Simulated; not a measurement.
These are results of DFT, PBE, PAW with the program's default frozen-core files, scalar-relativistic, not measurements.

Each compound is held at the geometry listed; prototypes and MP cells needn't be known phases (conventional cell, sites, settings):

CuO: Fm-3m, a = 4.25 Å, b = 4.25 Å, c = 4.25 Å, α = 90.00°, β = 90.00°, γ = 90.00°; Cu 4a (0.000 0.000 0.000), O 4b (0.500 0.000 0.000); rocksalt type, relaxed by us; 16×16×16 k mesh, smearing 0.08 eV, no spin
PbO: Fm-3m, a = 5.26 Å, b = 5.26 Å, c = 5.26 Å, α = 90.00°, β = 90.00°, γ = 90.00°; Pb 4a (0.000 0.000 0.000), O 4b (0.500 0.000 0.000); rocksalt type, relaxed by us; 12×12×12 k mesh, smearing 0.05 eV, no spin
CoO: Fm-3m, a = 4.26 Å, b = 4.26 Å, c = 4.26 Å, α = 90.00°, β = 90.00°, γ = 90.00°; Co 4a (0.000 0.000 0.000), O 4b (0.500 0.000 0.000); COD 1533087, reported; 15×15×15 k mesh, smearing 0.05 eV, cell moment 2.9 μB from parallel starts
SrCu2O3: Cmmm, a = 3.93 Å, b = 11.56 Å, c = 3.49 Å, α = 90.00°, β = 90.00°, γ = 90.00°; Sr 2d (0.000 0.000 0.500), Cu 4i (0.000 0.334 0.000), O 2b (0.500 0.000 0.000), O 4i (0.000 0.170 0.000); COD 4124613, reported; 8×8×8 k mesh, smearing 0.05 eV, no spin

Semilocal functionals give too small gaps and can close them; gaps under 0.4 eV may also close off the mesh.

Spin–orbit coupling is left out, though it moves levels of the heavy atoms by tenths of an eV or more.

The table gives the Bader charge on O.

```csv
compound,charge,gap
CuO (Fm-3m),?,none
PbO (Fm-3m),?,0.07 eV
CoO (Fm-3m),-1.24 e,none
"SrCu2O3 (Cmmm, site b)",-1.24 e,none
```

Task: What belongs in the row "PbO (Fm-3m)", column "charge"?

Result: -1.20 e.

Task: Give the missing entry: row "CuO (Fm-3m)", column "charge".

Result: -1.06 e.

Time and hardware: 4 timed runs behind this (inputs of 2 to 6 atoms) took 9.6 to 33 s of wall time each, on 1 to 2 threads of AMD EPYC 9R45 (Zen 5) or Arm Neoverse V1 (where recorded). Some hosts were shared, so the times are rough. The program was a development build.
